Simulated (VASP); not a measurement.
# Pb: refit of a machine-learned force field, by ML_MODE

Pb, Fm-3m (no. 225), 32 atoms in the cell. PBEsol, machine-learned force field (refit); PAW potentials Pb (PBE set).

| ML_MODE | Force error on the training data (meV/Å) | Energy error on the training data (meV/atom) | Training structures | Local reference configurations | Time (s) |
|---|---|---|---|---|---|
| refit | 30.0 | 2.759 | 297 | 431 | 4.5 |
| refitbayesian | 30.2 | 2.818 | 297 | 431 | 4.0 |

Limits: The training data hold the solid, its melting and the hot liquid, so the errors aren't those of the crystal alone; the errors are on the data that the field was fitted to, not on fresh structures.

## Input of the first row

INCAR:
```
SYSTEM = Pb
LCHARG = .False. ; LWAVE = .False.
ML_LMLFF = .True. ; ML_MODE = refit
```

KPOINTS:
```
k-points
0
Gamma
  1 1 1
```

POSCAR:
```
Pb
1.0
    9.9000800000      0.0000000000      0.0000000000
    0.0000000000      9.9000800000      0.0000000000
    0.0000000000      0.0000000000      9.9000800000
Pb
32
Direct
    0.0000000000      0.0000000000      0.0000000000
    0.0000000000      0.0000000000      0.5000000000
    0.0000000000      0.5000000000      0.0000000000
    0.0000000000      0.5000000000      0.5000000000
    0.5000000000      0.0000000000      0.0000000000
    0.5000000000      0.0000000000      0.5000000000
    0.5000000000      0.5000000000      0.0000000000
    0.5000000000      0.5000000000      0.5000000000
    0.0000000000      0.2500000000      0.2500000000
    0.0000000000      0.2500000000      0.7500000000
    0.0000000000      0.7500000000      0.2500000000
    0.0000000000      0.7500000000      0.7500000000
    0.5000000000      0.2500000000      0.2500000000
    0.5000000000      0.2500000000      0.7500000000
    0.5000000000      0.7500000000      0.2500000000
    0.5000000000      0.7500000000      0.7500000000
    0.2500000000      0.0000000000      0.2500000000
    0.2500000000      0.0000000000      0.7500000000
    0.2500000000      0.5000000000      0.2500000000
    0.2500000000      0.5000000000      0.7500000000
    0.7500000000      0.0000000000      0.2500000000
    0.7500000000      0.0000000000      0.7500000000
    0.7500000000      0.5000000000      0.2500000000
    0.7500000000      0.5000000000      0.7500000000
    0.2500000000      0.2500000000      0.0000000000
    0.2500000000      0.2500000000      0.5000000000
    0.2500000000      0.7500000000      0.0000000000
    0.2500000000      0.7500000000      0.5000000000
    0.7500000000      0.2500000000      0.0000000000
    0.7500000000      0.2500000000      0.5000000000
    0.7500000000      0.7500000000      0.0000000000
    0.7500000000      0.7500000000      0.5000000000
```

Commands:
```
cat potpaw_PBE.64/Pb/POTCAR > POTCAR
cp ../ML_AB.train ML_AB
mpirun -np 8 vasp_gam > vasp.out
cp ML_FFN ../ML_FF.fit
```

Changes of the last row against the first:
```
- ML_MODE = refit
+ ML_MODE = refitbayesian
- cp ML_FFN ../ML_FF.fit
+ cp ML_FFN ../ML_FF.train2
```

VASP 6.6.1 took 4.5 s on 8 cores (AMD EPYC 9R45 (Zen 5)), a shared host.
